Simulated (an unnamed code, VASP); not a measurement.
# K2S, level by level in two programs

```xyz
3
Lattice="0.0000 3.7069 3.7069 3.7069 0.0000 3.7069 3.7069 3.7069 0.0000" Properties=species:S:1:pos:R:3 pbc="T T T"
K     1.8535    1.8535    1.8535
K     5.5604    5.5604    5.5604
S     0.0000    0.0000    0.0000
```

The cell is a database's computed one.

Single points on this cell with VASP 6.6.1 and the unnamed code. Each row is one pair of runs. Alike in all rows: spin: off; VASP's potentials, cutoff: VASP PAW PBE potentials, release 64 (K_sv, S), 520 eV; the unnamed code's potentials, cutoff: unnamed-code PAW, 420 eV.

```csv
level,k mesh,smearing,"gap on the k mesh at the Fermi level (eV), VASP","gap on the k mesh at the Fermi level (eV), the unnamed code","least direct gap on the mesh (eV), VASP","least direct gap on the mesh (eV), the unnamed code","pressure (GPa), VASP","pressure (GPa), the unnamed code"
PBE,6 × 6 × 6,"fermi-dirac, width 0.05 eV",2.37,2.37,2.56,2.57,0.4,0.4
"HSE(alpha, omega)",3 × 3 × 3,"fermi-dirac, width 0.05 eV",3.67,3.65,3.83,3.81,0.0,0.0
PBEsol,6 × 6 × 6,"gaussian, width 0.02 eV",2.27,2.27,2.47,2.47,-0.5,-0.6
RPBE,6 × 6 × 6,"gaussian, width 0.05 eV",2.63,2.63,2.82,2.82,1.6,1.6
PBEsol,6 × 6 × 6,"fermi-dirac, width 0.05 eV",2.27,2.27,2.47,2.47,-0.5,-0.6
```

Gap on the k mesh at the fermi level (eV): the two programs differ by at most 0.015; least direct gap on the mesh (eV): the two programs differ by at most 0.012; pressure (GPa): the two programs differ by at most 0.04.

Caveats: the k mesh is coarse (spacing up to 0.49 Å⁻¹), so the values aren't converged, least of all with exact exchange (some rows); the PAW data sets were made with another functional, which shifts forces and pressure a little (VASP); an odd mesh through Γ misses points on the zone boundary, where band edges often lie (VASP); odd divisions of the mesh miss points on the zone boundary, where band edges often lie, so the gap on the mesh can be too wide (unnamed code); the PAW data sets come from PBE, with cores solved anew for the run's functional, which leaves a small shift of forces and pressure (unnamed code); the thresholds are loose for stress (unnamed code).

Wall times: RPBE single point in the unnamed code, 0.75 s on 2 threads; PBE single point in the unnamed code, 0.84 s on 2 threads; PBEsol single point in the unnamed code (2 runs), 0.96 to 2.4 s each on 1 to 2 threads. Between them, the runs used 1 to 2 threads of various Arm Neoverse and Intel Xeon processors. The hosts were shared with other jobs. The unnamed code was a development build.
